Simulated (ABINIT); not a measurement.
Crystal: NbB2.

```
CELL_PARAMETERS angstrom
3.08600 0.00000 0.00000
-1.54300 2.67255 0.00000
0.00000 0.00000 3.30600
ATOMIC_POSITIONS crystal
Nb 0.00000 0.00000 0.00000
B 0.66667 0.33333 0.50000
B 0.33333 0.66667 0.50000
```

* Program: ABINIT 10.8.3 (patched build)
* Task: relaxation of cell and atoms
* Functional: LDA
* Potentials or basis: JTH PAW LDA v2.0
* Cutoff: 435 eV
* k mesh: 8 × 8 × 6
* Occupations: fermi-dirac, width 0.05 eV
* Spin: no spin polarisation

At the start: pressure -4.8 GPa; volume 9.09 Å³/atom.

Task: Where does the relaxation end?

Result: Over 7 steps the energy falls by 2.1 meV/atom and the volume is 8.95 Å³/atom (-1.6 %); space group P6/mmm (No. 191, to 0.05 Å).

The path:
| step | energy change (eV) | largest force (eV/Å) | pressure (GPa) | volume (Å³) |
| --- | --- | --- | --- | --- |
| 1 | 0.0000 | 0.0000 | -4.75 | 27.27 |
| 2 | -0.0063 | 0.0000 | -0.30 | 26.87 |
| 3 | -0.0064 | 0.0000 | 0.01 | 26.84 |
| 4 | -0.0064 | 0.0000 | 0.11 | 26.83 |
| 5 | -0.0064 | 0.0000 | 0.07 | 26.84 |
| 6 | -0.0064 | 0.0000 | 0.02 | 26.84 |
| 7 | -0.0064 | 0.0000 | 0.00 | 26.84 |

Final structure:
```yaml
crystal:
  lattice:
    - [3.07288, 0.00000, 0.00000]
    - [-1.53644, 2.66119, 0.00000]
    - [0.00000, 0.00000, 3.28237]
  atoms:
    - { symbol: Nb, position: [0.00000, 0.00000, 0.00000] }
    - { symbol: B, position: [0.66667, 0.33333, 0.50000] }
    - { symbol: B, position: [0.33333, 0.66667, 0.50000] }
```

Caveat: the atomic spheres overlap.

Timing: a run of the LDA cell relaxation behind this (3 atoms in its input) took 16 s on 4 MPI ranks of Intel Xeon Platinum 8488C (Sapphire Rapids). Launch command: `mpirun --bind-to none -np 4 abinit run.abi > log 2>&1`. The host was shared with other jobs, which can slow a run.
